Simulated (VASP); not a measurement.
Crystal: ThSb2.

```
Th Sb
1.0
     4.35300    0.00000    0.00000
     0.00000    4.35300    0.00000
     0.00000    0.00000    9.17200
Th Sb
2 4
Direct
  0.50000 0.00000 0.72500
  0.00000 0.50000 0.27500
  0.50000 0.00000 0.36300
  0.00000 0.50000 0.63700
  0.50000 0.50000 0.00000
  0.00000 0.00000 0.00000
```

```yaml
Program: VASP 6.6.1
Task: single point
Functional: PBE
Potentials_or_basis: VASP PAW PBE potentials, release 64 (Th, Sb)
Cutoff: 520 eV
k_mesh: 6 × 6 × 3
Occupations: fermi-dirac, width 0.05 eV
Spin: no spin polarisation
```

On this cell: pressure 2.5 GPa; largest force 0.218 eV/Å; band gap on the k mesh none (metal or under the smearing width).

The same run follows on a disturbed copy (atoms moved at random, drawn with an rms of 0.05 Å):

```
Th Sb
1.0
     4.35300    0.00000    0.00000
     0.00000    4.35300    0.00000
     0.00000    0.00000    9.17200
Th Sb
2 4
Direct
  0.50115 0.00224 0.72065
  0.98950 0.50236 0.27858
  0.50103 0.00113 0.36715
  0.99719 0.50125 0.64209
  0.49046 0.48935 0.00423
  0.01378 0.00808 0.99903
```

**Question.** What changes?

**Answer.** The energy (extrapolated to zero smearing) moves by +7.7 meV/atom; pressure 2.7 GPa; largest force 0.465 eV/Å; band gap on the k mesh none (metal or under the smearing width).

Forces in eV/Å, atoms in the order of the input:
```
Th  -0.011 -0.105  0.278
Th   0.272  0.015  0.137
Sb  -0.252  0.012  0.032
Sb   0.079  0.042 -0.374
Sb   0.274  0.317 -0.147
Sb  -0.363 -0.281  0.074
```

Stress tensor (GPa, compression positive):
```
 3.45 -0.04 -0.44
-0.04  3.25  0.24
-0.44  0.24  1.33
```

Caveats: spin-orbit coupling is left out, which moves the levels of the heavy elements.

Time and hardware: of two timed runs behind this (PBE single point; inputs of 6 atoms), the shorter needed 3 min of wall time and the longer 8.3 min, on one MPI rank of AMD EPYC 7R43 (Zen 3). Launch command: `mpirun -np 1 vasp_std > vasp.out`. The hosts were shared, so the times are rough.
